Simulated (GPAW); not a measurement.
The system is HfS2.

```xyz
3
Lattice="3.6397 0.0000 0.0000 -1.8198 3.1520 0.0000 0.0000 0.0000 6.0556" Properties=species:S:1:pos:R:3 pbc="T T T"
Hf    0.0000    0.0000    0.0000
S     0.0000    2.1014    1.4294
S     1.8198    1.0507    4.6262
```

The cell is a database's computed one.

* Program: GPAW 26.7.0
* Task: relaxation of cell and atoms
* Functional: LDA
* Potentials or basis: the program's PAW data sets (release 1.2.1) made for this functional
* Cutoff: 600 eV
* Basis: pw
* k mesh: 8 × 8 × 5
* Occupations: fermi-dirac, width 0.05 eV
* Spin: no spin polarisation

At the start: pressure -3.9 GPa; volume 23.16 Å³/atom.

Where does the relaxation end?

Over 10 steps the energy falls by 21.5 meV/atom and the volume is 20.74 Å³/atom (-10.4 %); space group P-3m1 (No. 164, to 0.05 Å).

The path:
```
step  energy change (eV)  largest force (eV/Å)  pressure (GPa)  volume (Å³)
   1              0.0000                0.2048           -3.92        69.47
   2             -0.0133                0.0774           -3.01        68.91
   3             -0.0310                0.2828           -0.24        67.21
   4             -0.0333                0.2729           -0.15        67.02
   5             -0.0454                0.0383           -0.10        65.44
   6             -0.0459                0.0312           -0.18        65.46
   7             -0.0545                0.0659           -1.17        64.94
   8             -0.0607                0.1129           -1.39        63.65
   9             -0.0636                0.0773           -0.75        62.53
  10             -0.0646                0.0066           -0.07        62.23
```

Final structure:
```yaml
crystal:
  lattice:
    - [3.55993, 0.00000, 0.00000]
    - [-1.77997, 3.08299, 0.00000]
    - [0.00000, 0.00000, 5.66994]
  atoms:
    - { symbol: Hf, position: [0.00000, 0.00000, 0.00000] }
    - { symbol: S, position: [0.33333, 0.66667, 0.25496] }
    - { symbol: S, position: [0.66667, 0.33333, 0.74504] }
```

Caveat: the real-space grid changes only in steps as the cell moves.

Timing: the LDA cell relaxation behind this (3 atoms in its input) took 5.4 min of wall time on one thread of Arm Neoverse V2. The host was shared with other jobs.
